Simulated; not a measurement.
Input of a run:

Contents of input.yaml:

```yaml
crystal:
  lattice:
    - [2.988, 0.0, 0.0]
    - [0.0, 2.988, 0.0]
    - [0.0, 0.0, 3.35]
  atoms:
    - { symbol: Rh, position: [0.0, 0.0, 0.0] }
    - { symbol: Ti, position: [0.5, 0.5, 0.5] }
kpoints:
  mp_grid: { grid: [9, 9, 8] }
scf:
  occupations: { method: fermi_dirac, width: 0.05 }
hamiltonian:
  xc: pbe
  pseudopotentials: { kind: all_electron, lapw: { basis_error: 0.001 } }
output:
  forces: true
  stress: true
  eigenvalues: true
  populations: true
```

Potentials or basis: all-electron LAPW, scalar-relativistic.

Command:

```bash
$ dft run input.yaml --threads 1 --pin off --max-ram 3072MiB --backend cpu --events-out ev --progress --plain --runs-dir out
```

Task: Predict the band gap on the k mesh.

Result: None (metal or under the smearing width).

Task: Predict the pressure.

Result: 0.5 GPa.

Stress tensor (GPa, compression positive):
```
-0.40  0.00  0.00
 0.00 -0.40  0.00
 0.00  0.00  2.37
```

The PBE single point behind this (2 atoms in its input) needed 25 s of wall time on one thread of Arm Neoverse V1, with a peak memory of 0.39 GiB. The host was shared, so the time is rough. The program was a development build.
